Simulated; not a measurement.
Geometry optimisation: input, command and trajectory.

```yaml
crystal:
  lattice:
    - [2.99, 0.0, 0.0]
    - [0.0, 2.99, 0.0]
    - [0.0, 0.0, 2.99]
  atoms:
    - { symbol: V, position: [0.5, 0.5, 0.5], spin: 0.27 }
    - { symbol: Ru, position: [0.0, 0.0, 0.0] }
basis:
  ecutwfc: 420
kpoints:
  mp_grid: { grid: [14, 14, 14] }
hamiltonian:
  xc: pbe
scf:
  occupations: { method: gaussian, width: 0.1 }
output:
  forces: true
  stress: true
  eigenvalues: true
  populations: true
  write_density: true
  write_potential: true
  elf: true
  volumetric_format: npy
magnetization:
  spin_polarized: true
relax:
  adjacent_minimum: "off"
  f_tol: 0.005
  max_steps: 80
  cell: { stress_tol: 0.05 }
```

```bash
dft run input.yaml --threads 1 --pin off --max-ram 2560MiB --backend cpu --events-out ev --progress --plain --runs-dir out
```

All numbers below come from an electronic-structure code, DFT PBE, scalar-relativistic, plane waves, PAW.

Of 5 frames 5 are shown, positions in Å and forces in eV/Å; the SCF threshold varies from step to step. Steps run on the plane waves of an earlier cell, with a Pulay correction in the pressure. The basis is chosen afresh for the last frame, the zero of the energies, and at times for earlier ones too; energy and pressure step there, also at an unchanged geometry.

```xyz
2
Lattice="2.9900 0.0000 0.0000 0.0000 2.9900 0.0000 0.0000 0.0000 2.9900" Properties=species:S:1:pos:R:3:forces:R:3 pbc="T T T" step=1 free_energy_over_end_meV_per_atom=3.31 pressure_GPa=4.45
V     1.4950    1.4950    1.4950    0.0000    0.0000    0.0000
Ru    0.0000    0.0000    0.0000    0.0000    0.0000    0.0000
2
Lattice="3.0161 0.0000 0.0000 0.0000 3.0161 0.0000 0.0000 0.0000 3.0161" Properties=species:S:1:pos:R:3:forces:R:3 pbc="T T T" step=2 free_energy_over_end_meV_per_atom=0.87 pressure_GPa=-1.90
V     1.5080    1.5080    1.5080    0.0000    0.0000    0.0000
Ru    0.0000    0.0000    0.0000    0.0000    0.0000    0.0000
2
Lattice="3.0082 0.0000 0.0000 0.0000 3.0082 0.0000 0.0000 0.0000 3.0082" Properties=species:S:1:pos:R:3:forces:R:3 pbc="T T T" step=3 free_energy_over_end_meV_per_atom=0.14 pressure_GPa=-0.05
V     1.5041    1.5041    1.5041    0.0000    0.0000    0.0000
Ru    0.0000    0.0000    0.0000    0.0000    0.0000    0.0000
2
Lattice="3.0079 0.0000 0.0000 0.0000 3.0079 0.0000 0.0000 0.0000 3.0079" Properties=species:S:1:pos:R:3:forces:R:3 pbc="T T T" step=4 free_energy_over_end_meV_per_atom=0.14 pressure_GPa=0.00
V     1.5040    1.5040    1.5040    0.0000    0.0000    0.0000
Ru    0.0000    0.0000    0.0000    0.0000    0.0000    0.0000
2
Lattice="3.0079 0.0000 0.0000 0.0000 3.0079 0.0000 0.0000 0.0000 3.0079" Properties=species:S:1:pos:R:3:forces:R:3 pbc="T T T" step=5 free_energy_over_end_meV_per_atom=0.00 pressure_GPa=-0.01
V     1.5040    1.5040    1.5040    0.0000    0.0000    0.0000
Ru    0.0000    0.0000    0.0000    0.0000    0.0000    0.0000
```

It took 48 s on 1 thread of Arm Neoverse V1, on a shared host, peak memory 0.41 GiB.